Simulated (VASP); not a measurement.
# CuCl2: equation of state with PBEsol

The system is CuCl2.

```xyz
3
Lattice="4.4531 0.0000 0.0000 0.0000 4.4531 0.0000 0.0000 0.0000 4.3243" Properties=species:S:1:pos:R:3 pbc="T T T"
Cu    0.0000    0.0000    0.0000
Cl    0.0000    2.2265    0.0000
Cl    2.2265    0.0000    0.0000
```

Measurements of this composition are mostly on another form, of space group No. 12.

| Property | Result |
| --- | --- |
| Program | VASP 6.6.1 |
| Task | equation of state |
| Functional | PBEsol |
| Potentials or basis | VASP PAW PBE potentials, release 64 (Cu, Cl) |
| Cutoff | 520 eV |
| k mesh | 6 × 6 × 6 |
| Occupations | fermi-dirac, width 0.05 eV |
| Spin | no spin polarisation |
| Ladder | gaps |
| Further INCAR settings | ALGO = Normal; EDIFF = 1e-06 |

```json
{"Equilibrium volume": "28.64 Å³/atom", "Bulk modulus at fixed shape and positions": "39 GPa", "Pressure derivative of the bulk modulus": "4.9 (rough: it moves with the points fitted)"}
```

Energy against volume, from the lowest point:
```csv
volume (Å³/atom),energy (meV/atom)
27.440,6.56
28.012,1.72
28.583,0.00
29.155,1.08
29.727,4.63
```

All runs of the series together: 2.6 min on 1 thread of Intel(R) Xeon(R) 6975P-C (Granite Rapids), with other jobs on the host.

Caveat: the cell was scaled at fixed shape and fractional positions, which overstates the stiffness of a crystal with free parameters, most of all of layers and chains; the PAW data sets were made with another functional, which shifts forces and pressure a little; this functional lacks dispersion, which binds the layers, so the pressure and a relaxed spacing across them are unreliable; the run has no spin polarisation.
